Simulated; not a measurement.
Crystal: MnPt.

```
Pt Mn
1.0
     2.83000    0.00000    0.00000
     0.00000    2.83000    0.00000
     0.00000    0.00000    3.66000
Pt Mn
1 1
Direct
  0.50000 0.50000 0.50000
  0.00000 0.00000 0.00000
```

Program: an electronic-structure code. Alike in all runs: task band structure; potentials or basis built-in PAW; cell as given; smearing fermi-dirac 0.05 eV.

Task: Order these runs on this cell by their pressure, lowest first.
A. level r2SCAN; spin collinear, ferromagnetic start; k mesh 9 × 9 × 7; cutoff (eV) 500
B. level LDA; spin non-collinear, ferromagnetic start, SOC; k mesh 7 × 7 × 5; cutoff (eV) 420
C. level PBEsol; spin collinear, ferromagnetic start; k mesh 9 × 9 × 7; cutoff (eV) 420

Result: B (-12.1 GPa), C (-4.1 GPa), A (4.4 GPa).

Caveats: the PAW data sets come from PBE, with cores solved anew for the run's functional, which leaves a small shift of forces and pressure; the magnetic or orbital state may not be the lowest (some runs).

Not every run made on this cell is shown here.

Wall time of the runs with 2 atoms in the input: PBEsol band structure, 12 s; r2SCAN band structure, 24 s; LDA band structure with spin-orbit coupling, 56 s. They ran on one thread of Intel Xeon at 2.3 GHz. Each time covers all that its run computed. The hosts were shared with other jobs. The program was a development build.
